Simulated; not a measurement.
**MnAl: under pressure**

An exercise on one series of results from a longer session: the logs are not shown, and one member is left open.

Computed with an electronic-structure code (DFT PBE, scalar-relativistic, plane waves, PAW, unless a step's input says otherwise).

### The starting structure

Symmetry: P4/mmm, No. 123, tetragonal system. The conventional cell has a = 2.714 Å, b = 2.714 Å, c = 3.642 Å, α = 90.00°, β = 90.00°, γ = 90.00°. Mn (site symmetry 4/mmm) has 8 Al at 2.65 Å and 4 Mn at 2.71 Å as nearest neighbours. Al (site symmetry 4/mmm) is surrounded by 8 Mn at 2.65 Å and 4 Al at 2.71 Å.

Structure file:

```
Mn Al
1.0
     2.71371    0.00000    0.00000
     0.00000    2.71371    0.00000
     0.00000    0.00000    3.64200
Mn Al
1 1
Direct
  0.50000 0.50000 0.50000
  0.00000 0.00000 0.00000
```

Source of the structure: the Materials Project (structure only).

The first run:

(A quick probe on a coarse mesh, which set the mesh and smearing, is not shown.)

input.yaml reads:

```yaml
crystal:
  lattice:
    - [2.7137062549, 0.0, 0.0]
    - [0.0, 2.7137062549, 0.0]
    - [0.0, 0.0, 3.64199868]
  atoms:
    - { symbol: Mn, position: [0.5, 0.5, 0.5], spin: 2.66 }
    - { symbol: Al, position: [0.0, 0.0, 0.0] }
basis:
  ecutwfc: 420
kpoints:
  mp_grid: { grid: [16, 16, 12] }
hamiltonian:
  xc: pbe
scf:
  occupations: { method: gaussian, width: 0.1 }
output:
  forces: true
  stress: true
  eigenvalues: true
  populations: true
magnetization:
  spin_polarized: true
relax:
  adjacent_minimum: "off"
  f_tol: 0.005
  max_steps: 80
  cell: { stress_tol: 0.05 }
```

Among the steps run: Relaxing cell and atoms; Relaxing at -2 GPa; 2 GPa; Target pressure 5 GPa; 10 GPa; Target pressure 20 GPa; 40 GPa.

One of the session's tables, all rows but one given; the rest of the session is left out.

It belongs to the step «Volume, cell and gap against pressure». Lengths are those of the vectors of the cell that was run:

```
P (GPa)  V (Å³/atom)  a (Å)  b (Å)  c (Å)  ΔH (eV/atom)
     -2        13.43  2.761  2.761  3.524        -0.166
      0        13.21  2.752  2.752  3.489         0.000
      2        13.01  2.744  2.744  3.456         0.164
      5            ?      ?      ?      ?             ?
     10        12.35  2.713  2.713  3.358         0.796
     20        11.72  2.683  2.683  3.257         1.547
     40        10.69  2.707  2.707  2.918         2.929
```

**Question.** Estimate the row for P (GPa) = 5.

Worked estimate for «V (Å³/atom)». A straight line through the neighbours (2, 13.01) and (10, 12.35) gives 13.01 + (12.35 − 13.01) × (5 − 2) / (10 − 2) = 12.76; a parabola fitted to 4 rows on both sides gives 12.75.

**Answer.** V (Å³/atom): 12.74; a (Å): 2.732; b (Å): 2.732; c (Å): 3.414; ΔH (eV/atom): 0.404. In «V (Å³/atom)» the line misses by +0.02 and the parabola by +0.01.

ΔH is E + PV over the energy at zero pressure; a, b and c are the vectors of the computed cell. 

Time and hardware: 8 timed runs behind this (inputs of 2 atoms) took 5.3 s to 2.3 min of wall time each (median 40 s), on one thread (processor not recorded). Among them: PBE single point, 5.3 s; PBE cell relaxation, 2.3 min. Each time covers all that its run computed. The program was a development build.
